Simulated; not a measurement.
## Does AlGaAs2 in R3m form from AlAs and GaAs?

Plane-wave DFT with scalar-relativistic PAW potentials, cutoff 420 eV, Γ-centred meshes chosen by cell and gap, Gaussian smearing with energies taken to zero width. Every cell was relaxed (cell and atoms) in a run of its own, within the symmetry of its start. Functional: PBEsol.

The ternary relaxed to R3m, 4 atoms in the computed cell, a = 4.009 Å, c = 19.633 Å; sites (symmetry × multiplicity) Al 3m × 3, Ga 3m × 3, As 3m × 3 + 3m × 3.

Total energies hold large constants for each element; a whole number of eV per atom of each element is taken off below, which cancels in a balanced reaction.

```tsv
compound	lowest structure computed	structures tried	V (Å³/atom)	gap on mesh (eV)	E (eV per formula unit, common shift removed)
AlGaAs2	R3m	1	22.77	0.82	-1.2905
AlAs	F-43m	2	22.86	1.34	-0.4421
GaAs	F-43m	2	22.64	0.43	-0.8589
```

Balance the reaction and work out its energy at 0 K.

The balance is AlAs + GaAs → AlGaAs2. ΔE = 0.011 eV per formula unit, 2.6 meV/atom, and the volume changes by 0.1 %. This form of the ternary lies above these binaries, so at 0 K it is at best metastable, by at least this much: a few tens of meV per atom are within reach of entropy at synthesis temperatures (k_BT is 86 meV at 1000 K), though mixing entropy favours a disordered solid solution, not this ordered cell. Against the elements it is bound by 0.37 eV/atom, many times the size of this reaction energy: the binaries together are bound more strongly still, and stability is decided by the small difference. A lower form of a binary that wasn't tried would raise the value, and a lower form of the ternary would lower it.

Run times: 6 timed runs behind this took 0.42 to 93 s of wall time each (median 5.5 s), on 2 to 4 threads of AMD EPYC 9R45 (Zen 5) or Intel Xeon at 2.7 GHz (where recorded). Launch command of the longest: `dft run input.yaml --threads 2 --pin off --max-ram 5120MiB --backend cpu --events-out ev --progress --plain --runs-dir out`. Some hosts were shared, and the program was a development build.
